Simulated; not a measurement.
MnHg (P4/mmm), DFT, LDA, PAW with the program's default frozen-core files, scalar-relativistic.

Command: `dft run input.yaml --threads 2 --pin off --max-ram 5120MiB --backend cpu --events-out ev --progress --plain --runs-dir out`

```yaml
crystal:
  lattice:
    - [3.288, 0.0, 0.0]
    - [0.0, 3.288, 0.0]
    - [0.0, 0.0, 3.313]
  atoms:
    - { symbol: Mn, position: [0.5, 0.5, 0.5], spin: 3.7, spin_axis: [0.0, 0.0, 1.0] }
    - { symbol: Hg, position: [0.0, 0.0, 0.0] }
magnetization:
  noncollinear: true
  spin_spiral: { q: [0.1666666667, 0.1666666667, 0.0] }
kpoints:
  mp_grid: { grid: [12, 12, 12] }
scf:
  occupations: { method: fermi_dirac, width: 0.05 }
  max_iter: 50
  lower_state_search: "off"
hamiltonian:
  xc: lda
  pseudopotentials: { kind: paw }
output:
  eigenvalues: false
```

Output:

```
Error: inconsistent input (magnetization.spin_spiral, crystal.atoms[].spin_axis): no atom starts with a moment across z, which is what a spiral turns (a moment without a spin_axis starts along z); type a spin_axis across z, or at a slant to it for a cone
```

Problem. What is wrong with this input?

Solution. Moments along the rotation axis don't turn, so there is no spiral.

Run time: the run behind this (2 atoms in its input) lasted 0.03 s of wall time on 2 threads of Arm Neoverse V1, with a peak memory of 0.052 GiB. The host was shared, so the time is rough. The program was a development build.
